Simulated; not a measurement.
## A run on Ti2Co that went wrong

The input below was meant for crystalline Ti2Co, with PBEsol, plane waves and PAW.

```yaml
crystal:
  lattice:
    - [0.0, 3.365, 3.365]
    - [3.365, 0.0, 3.365]
    - [3.365, 3.365, 0.0]
  atoms:
    - { symbol: Ti, position: [0.125, 0.125, 0.125] }
    - { symbol: Ti, position: [0.625, 0.125, 0.125] }
    - { symbol: Ti, position: [0.125, 0.125, 0.625] }
    - { symbol: Ti, position: [0.125, 0.625, 0.125] }
    - { symbol: Co, position: [0.5, 0.5, 0.5] }
    - { symbol: Co, position: [0.75, 0.75, 0.75] }
basis:
  ecutwfc: 420
kpoints:
  mp_grid: { grid: [10, 10, 10] }
hamiltonian:
  xc: pbesol
scf:
  occupations: { method: gaussian, width: 0.1 }
output:
  forces: true
  stress: true
  eigenvalues: true
```

Command:

```bash
dft run input.yaml --threads 1 --pin off --max-ram 2560MiB --backend cpu --events-out ev --progress --plain --runs-dir out
```

From the log (HF is the Harris–Foulkes energy, dr2 the density residual in eV):

```text
Pseudopotential: Ti, paw, valence charge 12, recommended cutoff 420 eV (normal)
Pseudopotential: Co, paw, valence charge 17, recommended cutoff 420 eV (normal)
Crystal: 6 atoms, lattice volume = 76.205 Å³
Basis set: ecut = 420 eV, 1459 PW (Γ), exchange–correlation on 64×64×64 points (8 copies of the dense FFT grid, shifted against one another)
Bands: 50, of which v1, the nominal top of the filled ones, is band 41 counted from 1 (40 counted from 0)
Symmetry: 48 space group operations
Space group: Fd-3m (ITA 227), of the structure as read, at distance tolerance 4.2e-5 Å
k-points: 47 of 1000
PAW frozen core: Ti, regenerated for the run's functional, and the local potential with it (the file was generated under x = pbe(κ = 0.804, μ = 0.2195), c = pbe(β = 0.0667))
PAW frozen core: Co, regenerated for the run's functional, and the local potential with it (the file was generated under x = pbe(κ = 0.804, μ = 0.2195), c = pbe(β = 0.0667))
Initial density: superposition of atomic densities, corrected by the library's trained network
SCF iter   1: HF=-20078.686552 eV  Δρ=4.98e-2  dr2=1.45e0
SCF iter   2: HF=-20078.607762 eV  Δρ=1.63e-2  dr2=1.84e-1
SCF iter   3: HF=-20078.599821 eV  Δρ=3.35e-3  dr2=9.97e-3
SCF iter   4: HF=-20078.599669 eV  Δρ=7.04e-4  dr2=1.41e-4
SCF iter   5: HF=-20078.599703 eV  Δρ=1.03e-4  dr2=4.91e-6
SCF iter   6: HF=-20078.599710 eV  Δρ=7.21e-5  dr2=3.49e-6
SCF iter   7: F=-20078.599710 eV  HF=-20078.599710 eV  Δρ=7.86e-6  dr2=3.67e-8
SCF 1 converged in 7 iterations: F = -20078.599710 eV  dr2 = 3.67e-8
SCF converged after 7 iterations
Free energy (F): -20078.599710 eV
E sigma→0 (E₀):  -20078.575944 eV
Entropy (-TS):   -0.047531 eV (-7.922 meV/atom)
Fermi energy:    17.029586 eV
--- Forces (eV/Å), atoms counted from 1 ---
  atom   1  Ti     0.00000000    -0.00000000    -0.00000000
  atom   2  Ti     0.00000000    -0.00000000     0.00000000
  atom   3  Ti     0.00000000    -0.00000000    -0.00000000
  atom   4  Ti     0.00000000    -0.00000000     0.00000000
  atom   5  Co     0.00000000    -0.00000000    -0.00000000
  atom   6  Co    -0.00000000    -0.00000000    -0.00000000
--- Stress (GPa, compression-positive) ---
       15.494572      -0.000000      -0.000000
        0.000000      15.494572       0.000000
       -0.000000      -0.000000      15.494572
  P = ⅓ Tr σ = 15.4946 GPa (154.946 kbar)
```

Question: What is the cause?
A. Fixed occupations on a metal
B. Starting moments without spin polarisation
C. No spin polarisation on a magnet
D. An unconverged density accepted at the iteration limit
E. A functional's name that the program doesn't know

Answer: C. Without spin the run can't find the magnetic state. The cure is spin polarisation with moments.

The change to the input:

```diff
 crystal:
   atoms:
-    - { symbol: Co, position: [0.5, 0.5, 0.5] }
-    - { symbol: Co, position: [0.75, 0.75, 0.75] }
+    - { symbol: Co, position: [0.5, 0.5, 0.5], spin: 0.65 }
+    - { symbol: Co, position: [0.75, 0.75, 0.75], spin: 0.65 }
+magnetization:
+  spin_polarized: true
```

With the mended input the run converges and gives a pressure of 15.99 GPa, no gap, site moments (μB) Co +0.54 (×2). The faulty run's energy lay 1.50 meV per atom higher.

Time of the mended run: 56 s on 1 thread of Intel(R) Xeon(R) Processor @ 2.70GHz (shared host), peak memory 0.61 GiB.